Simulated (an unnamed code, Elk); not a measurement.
**Do two all-electron codes agree on Ga?**

```
Ga
1.0
    -1.40400    1.40400    2.22900
     1.40400   -1.40400    2.22900
     1.40400    1.40400   -2.22900
Ga
1
Direct
  0.00000 0.00000 0.00000
```

The cell is COD entry 9012723, as deposited and not checked against the literature; nothing was relaxed.

All numbers are computed: DFT, PBE, all-electron LAPW, scalar-relativistic (unnamed code); DFT, PBE, all-electron APW+lo, Dirac cores, scalar-relativistic bands (Elk 11.2.3 with local patches).

For LAPW: a Γ-centred 16×16×16 k mesh, Fermi–Dirac smearing of 0.03 eV, basis error target 1 meV/atom, no spin polarisation. Elk uses a Γ-centred 16×16×16 k mesh, Fermi–Dirac smearing of 0.0544 eV, R·Kmax = 8 on the mean sphere radius, lmax = 10.

Levels are in eV from the Fermi level of each run, named by the unnamed code's filling and matched by band index.

```tsv
quantity	unnamed code	Elk	difference
third level below zero at X (0.000, 0.000, 0.500)	-14.590	-14.592	-0.002
highest filled level at X (0.000, 0.000, 0.500)	-1.315	-1.330	-0.015
lowest empty level at X (0.000, 0.000, 0.500)	4.158	4.153	-0.005
third level below zero at S0 (-0.349, 0.349, 0.349)	-2.791	-2.805	-0.014
highest filled level at S0 (-0.349, 0.349, 0.349)	-1.195	-1.211	-0.016
third level below zero at Γ (0.000, 0.000, 0.000)	-14.880	-14.882	-0.002
highest filled level at Γ (0.000, 0.000, 0.000)	-11.595	-11.606	-0.011
```

Problem. How closely do the listed levels (all under 8 eV) agree, and where least?

Solution. On average within 9 meV; the largest difference is 16 meV, for the highest filled level at S0 (-0.349, 0.349, 0.349). Mesh, smearing or basis can differ between the runs, so the differences give a measure of numerical error and don't rank the programs.

Wall-clock times: unnamed code, 18 s on one thread of AMD EPYC 7B13 (Zen 3). The unnamed code was a development build.
